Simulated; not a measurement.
# SiC: a line through a two-coordinate scan

One table from this session's results is given with a row withheld; the runs are named, their logs left out.

The COD entry's cell or inner coordinates are ideal or old and differ from later refinements, so a difference from it is no clean test against experiment.

Method: DFT PBE, scalar-relativistic, plane waves, PAW.

8 further runs of the same task are left out: 8 set aside as unsound or not needed.

## The starting structure

It takes space group F-43m (No. 216, cubic). The conventional cell has a = 4.380 Å, b = 4.380 Å, c = 4.380 Å, α = 90.00°, β = 90.00°, γ = 90.00°. Si (site symmetry -43m) is surrounded by 4 C at 1.90 Å. C (site symmetry -43m) is surrounded by 4 Si at 1.90 Å.

Structure file:

```xyz
2
Lattice="0.0000 2.1899 2.1899 2.1899 0.0000 2.1899 2.1899 2.1899 0.0000" Properties=species:S:1:pos:R:3 pbc="T T T"
Si    0.0000    0.0000    0.0000
C     3.2848    3.2848    3.2848
```

This cell was relaxed beforehand with the same method: volume 10.50 Å³/atom, gap on the mesh 1.37 eV.

## The scan

The energy is mapped over two homogeneous strains; x, y and z are the crystal's own axes (z along the conventional c), which in the input's Cartesian frame point along (1.00, 0.00, 0.00), (0.00, 0.00, -1.00), (0.00, 1.00, 0.00).

First coordinate, strain +e along x and -e along y: 9 values from −7.00 %. Second coordinate, strain +e along z and -e/2 along x and y: 9 values from −4 to 4 %.

Nothing else is relaxed (symmetry fixes all fractional coordinates). Energies count from the relaxed crystal. Points are written as (first, second).

Set-up of the first run:

Input file input.yaml:

```yaml
crystal:
  lattice:
    - [0.0, 2.1022643453, 2.271978394]
    - [2.1953333397, 0.0, 2.271978394]
    - [2.1953333397, 2.1022643453, 0.0]
  atoms:
    - { symbol: Si, position: [0.0, 0.0, 0.0] }
    - { symbol: C, position: [0.75, 0.75, 0.75] }
basis:
  ecutwfc: 520.0
kpoints:
  mp_grid: { grid: [10, 10, 10] }
hamiltonian:
  xc: pbe
scf:
  occupations: { method: gaussian, width: 0.05 }
output:
  forces: true
  stress: true
  eigenvalues: true
```

Run with:

```console
dft run input.yaml --threads 1 --pin off --max-ram 2048MiB --backend cpu --events-out ev --progress --plain --runs-dir out
```

Among the steps run: Point (−1.75 %, −4 %); Point (−1.75 %, −3 %); Point (−1.75 %, −2 %); Point (−1.75 %, −1 %); Point (−1.75 %, 0 %); Point (−1.75 %, 1 %); Grid point (−1.75 %, 2 %); Point (−1.75 %, 3 %).

One table of the session follows, with a row left open; its other results are not shown here.

| strain +e along z and -e/2 along x and y (%) | energy (meV/atom) | slope (meV/atom per %) | pressure (GPa) | band gap on the k-mesh (eV) |
| --- | --- | --- | --- | --- |
| −4 | 25 | −9.4 | 0.003 | 0.78 |
| −3 | ? | ? | ? | ? |
| −2 | 10 | −5.0 | 0.008 | 1.06 |
| −1 | 7 | −2.7 | 0.006 | 1.18 |
| 0 | 5 | −0.2 | 0.002 | 1.10 |
| 1 | 6 | 2.3 | −0.002 | 1.03 |
| 2 | 10 | 5.0 | −0.002 | 0.96 |
| 3 | 16 | 7.8 | 0.002 | 0.88 |
| 4 | 26 | 10.8 | 0.012 | 0.81 |

**Question.** Estimate the row for strain +e along z and -e/2 along x and y (%) = −3.

Worked estimate for «energy (meV/atom)». A straight line through the neighbours (−4, 25) and (−2, 10) gives 25 + (10 − 25) × (−3 − −4) / (−2 − −4) = 18; a parabola fitted to 3 rows on both sides gives 16.

As computed: energy (meV/atom): 17; slope (meV/atom per %): −7.3; pressure (GPa): 0.008; band gap on the k-mesh (eV): 0.92. In «energy (meV/atom)» the line misses by +1 and the parabola by -1.

Energies count from the relaxed crystal. Rows without a step come from runs not printed here or follow by symmetry.

In words: Along the line the energy is lowest at 0 %, 5 meV/atom from the zero. Divided by the reference volume, that is a stiffness of about 390 GPa for this pattern of strain. The highest point computed, at 4 %, lies 20 meV/atom above the lowest.

Time and hardware: 10 timed runs behind this (inputs of 2 atoms) took 1.7 to 86 s of wall time each (median 1.8 s), on one thread of Intel Xeon 6975P-C (Granite Rapids). For example: PBE single point (8 runs), 1.7 to 1.9 s each; PBE cell relaxation, 6.7 s. Each time covers all that its run computed. The hosts were shared with other jobs. The program was a development build.
